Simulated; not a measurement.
# NbRu: relaxation by PAW and LAPW

Where does NbRu settle (cell and atoms relaxed from 0.97 times the given volume), by PAW and LAPW? Both runs start alike, so that frozen cores can be judged against all electrons.

Method: DFT PBE, scalar-relativistic.

## Step 1: The system as given

It takes space group P4/mmm (No. 123, tetragonal). The conventional cell has a = 2.970 Å, b = 2.970 Å, c = 3.346 Å, α = 90.00°, β = 90.00°, γ = 90.00°. Around Nb (site symmetry 4/mmm) lie 8 Ru at 2.68 Å and 4 Nb at 2.97 Å. Around Ru (site symmetry 4/mmm) lie 8 Nb at 2.68 Å and 4 Ru at 2.97 Å.

Coordinates:

```xyz
2
Lattice="2.9697 0.0000 0.0000 0.0000 2.9697 0.0000 0.0000 0.0000 3.3459" Properties=species:S:1:pos:R:3 pbc="T T T"
Nb    0.0000    0.0000    0.0000
Ru    1.4848    1.4848    1.6729
```

Atoms are numbered in the order of the input: Nb1, Ru2.

## Step 2: Frozen-core PAW

Contents of input.yaml:

```yaml
crystal:
  lattice:
    - [2.9696948978, 0.0, 0.0]
    - [0.0, 2.9696948978, 0.0]
    - [0.0, 0.0, 3.3458562515]
  atoms:
    - { symbol: Nb, position: [0.0, 0.0, 0.0] }
    - { symbol: Ru, position: [0.5, 0.5, 0.5] }
kpoints:
  mp_grid: { grid: [11, 11, 10] }
scf:
  occupations: { method: fermi_dirac, width: 0.05 }
hamiltonian:
  xc: pbe
  pseudopotentials: { kind: paw }
output:
  forces: true
  stress: true
  efg: { contact_densities: true }
relax:
  f_tol: 0.005
  max_steps: 80
  cell: {}
```

The run is started by

```bash
dft run input.yaml --threads 1 --pin off --max-ram 2048MiB --backend cpu --events-out ev --progress --plain --runs-dir out
```

## Step 4: All-electron LAPW

input.yaml, as its differences from that of step 2:

```diff
@@ -14,3 +14,3 @@
   xc: pbe
-  pseudopotentials: { kind: paw }
+  pseudopotentials: { kind: all_electron, lapw: { basis_error: 0.001 } }
 output:
@@ -18,3 +18,2 @@
   stress: true
-  efg: { contact_densities: true }
 relax:
```

(Steps that only read results are left out.)

What does the calculation give? Wanted: PAW: cell; PAW: volume; PAW: energy gained; PAW: accepted moves; PAW: space group; LAPW: cell; LAPW: volume; LAPW: energy gained; LAPW: accepted moves.

**Answer**, as computed:

| quantity | value |
| --- | --- |
| PAW: cell | a = 3.068 Å, b = 3.068 Å, c = 3.398 Å, α = 90.00°, β = 90.00°, γ = 90.00° |
| PAW: volume | 15.988 Å³/atom |
| PAW: energy gained | 79.7 meV/atom |
| PAW: accepted moves | 6 |
| PAW: space group | P4/mmm → P4/mmm |
| LAPW: cell | a = 3.068 Å, b = 3.068 Å, c = 3.396 Å, α = 90.00°, β = 90.00°, γ = 90.00° |
| LAPW: volume | 15.986 Å³/atom |
| LAPW: energy gained | 79.9 meV/atom |
| LAPW: accepted moves | 6 |
| LAPW: space group | P4/mmm → P4/mmm |

By PAW the volume changes by +8.4 % in 6 moves, and the energy falls by 79.7 meV/atom. PAW's final volume lies +0.02 % from LAPW's, and its energy gain differs from LAPW's by -0.2 meV/atom. The price, with the outputs that each input asks for: 3.4 min for LAPW against 27 s for PAW, about 7 to one.

Of two timed runs behind this (inputs of 2 atoms), the shorter took 27 s of wall time and the longer 3.4 min, on one thread (processor not recorded). The program was a development build.
